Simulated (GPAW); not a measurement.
Input of a GPAW 26.7.0 run:

run.py

```python
from ase.dft.bandgap import bandgap
from ase.io import read, write
from gpaw import GPAW, PW

atoms = read('Cu2O.cif')

calc = GPAW(mode=PW(800),
            xc={'name': 'vdW-DF-cx', 'backend': 'libvdwxc'},
            kpts={'size': (5, 5, 5), 'gamma': True},
            occupations={'name': 'fermi-dirac', 'width': 0.05},
            nbands=51,
            convergence={'density': 1e-05, 'energy': 1e-05},
            maxiter=150,
            txt='gpaw.txt')
atoms.calc = calc
energy = atoms.get_potential_energy()
forces = atoms.get_forces()
calc.write('gs.gpw')
write('result.traj', atoms)
print(f'Energy: {energy:.6f} eV')
print('Forces (eV/A):')
print(forces.round(4))
print('Fermi level:', round(calc.get_fermi_level(), 4), 'eV')
print(f'Gap: {bandgap(calc)[0]:.4f} eV, direct: {bandgap(calc, direct=True)[0]:.4f} eV')

path = atoms.cell.bandpath('GXMGRX,MR', npoints=80, eps=1e-4)
bs_calc = calc.fixed_density(kpts=path, symmetry='off', nbands=72,
                             convergence={'bands': 'CBM+6.0', 'eigenstates': 1e-6}, txt='bands.txt')
bs = bs_calc.band_structure()
bs.write('bs.json')
print(f'Gap on the path: {bandgap(bs_calc)[0]:.4f} eV')
```

Contents of Cu2O.cif:

```cif
data_Cu2O
_cell_length_a 4.26000000
_cell_length_b 4.26000000
_cell_length_c 4.26000000
_cell_angle_alpha 90.00000000
_cell_angle_beta 90.00000000
_cell_angle_gamma 90.00000000
_space_group_name_H-M_alt 'Pn-3m'
_space_group_name_Hall 'P 4n 2 3 -1n'
_space_group_IT_number 224
loop_
_space_group_symop_operation_xyz
'x,y,z'
'-y+1/2,x+1/2,z+1/2'
'-x,-y,z'
'y+1/2,-x+1/2,z+1/2'
'x,-y,-z'
'-y+1/2,-x+1/2,-z+1/2'
'-x,y,-z'
'y+1/2,x+1/2,-z+1/2'
'z,x,y'
'z+1/2,-y+1/2,x+1/2'
'z,-x,-y'
'z+1/2,y+1/2,-x+1/2'
'-z,x,-y'
'-z+1/2,-y+1/2,-x+1/2'
'-z,-x,y'
'-z+1/2,y+1/2,x+1/2'
'y,z,x'
'x+1/2,z+1/2,-y+1/2'
'-y,z,-x'
'-x+1/2,z+1/2,y+1/2'
'-y,-z,x'
'-x+1/2,-z+1/2,-y+1/2'
'y,-z,-x'
'x+1/2,-z+1/2,y+1/2'
'-x+1/2,-y+1/2,-z+1/2'
'y,-x,-z'
'x+1/2,y+1/2,-z+1/2'
'-y,x,-z'
'-x+1/2,y+1/2,z+1/2'
'y,x,z'
'x+1/2,-y+1/2,z+1/2'
'-y,-x,z'
'-z+1/2,-x+1/2,-y+1/2'
'-z,y,-x'
'-z+1/2,x+1/2,y+1/2'
'-z,-y,x'
'z+1/2,-x+1/2,y+1/2'
'z,y,x'
'z+1/2,x+1/2,-y+1/2'
'z,-y,-x'
'-y+1/2,-z+1/2,-x+1/2'
'-x,-z,y'
'y+1/2,-z+1/2,x+1/2'
'x,-z,-y'
'y+1/2,z+1/2,-x+1/2'
'x,z,y'
'-y+1/2,z+1/2,x+1/2'
'-x,z,-y'
loop_
_atom_site_label
_atom_site_type_symbol
_atom_site_symmetry_multiplicity
_atom_site_Wyckoff_symbol
_atom_site_fract_x
_atom_site_fract_y
_atom_site_fract_z
_atom_site_occupancy
Cu1 Cu 4 b 0.7500000000 0.2500000000 0.7500000000 1
O1 O 2 a 0.5000000000 0.5000000000 0.5000000000 1
```

Potentials or basis: GPAW PAW data sets (gpaw-data 1.2.1), pw.

Run with:

```sh
$ OMP_NUM_THREADS=1 python run.py
```

Problem. Estimate the band gap along the path.

Solution. 0.58 eV, direct.

Problem. What does it give for the band gap on the k mesh?

Solution. 0.58 eV, direct.

Levels at the corners of the path, in eV from the valence-band top:
```tsv
point	band 26	band 27	band 28	band 29	band 30	band 31
Γ	0.00	0.00	0.00	0.58	1.26	1.26
X	-1.20	-0.39	-0.39	2.30	2.30	4.25
M	-1.22	-0.66	-0.66	1.95	1.95	3.88
Γ	0.00	0.00	0.00	0.58	1.26	1.26
R	-0.57	-0.57	-0.57	2.48	2.48	2.48
X	-1.20	-0.39	-0.39	2.30	2.30	4.25
M	-1.22	-0.66	-0.66	1.95	1.95	3.88
R	-0.57	-0.57	-0.57	2.48	2.48	2.48
```

Caveat: the PAW data sets were made with another functional, which shifts forces and pressure a little.

**The experiment to reproduce.**

From “Importance of surface oxygen vacancies for ultrafast hot carrier relaxation and transport in Cu2O”, 2021, arxiv:2103.03167, for a bulk crystal of Cu2O: band gap 2.17 eV (direct).

Against the measured gap of Cu2O, 2.17 eV (direct; quoted in “Importance of surface oxygen vacancies for ultrafast hot carrier relaxation and transport in Cu2O”, 2021, arxiv:2103.03167), the calculated 0.58 eV is off by -1.59 eV. So large a miss can be the level of theory's own, or it may mean another phase, state or a wrong row. The value is that of vdW-DF-cx, without temperature or zero-point motion.

The vdW-DF-cx band structure behind this (6 atoms in its input) took 3.9 min (wall time) on one thread of Intel Xeon Platinum 8259CL (Skylake/Cascade Lake). The host was shared with other jobs, which can slow a run.
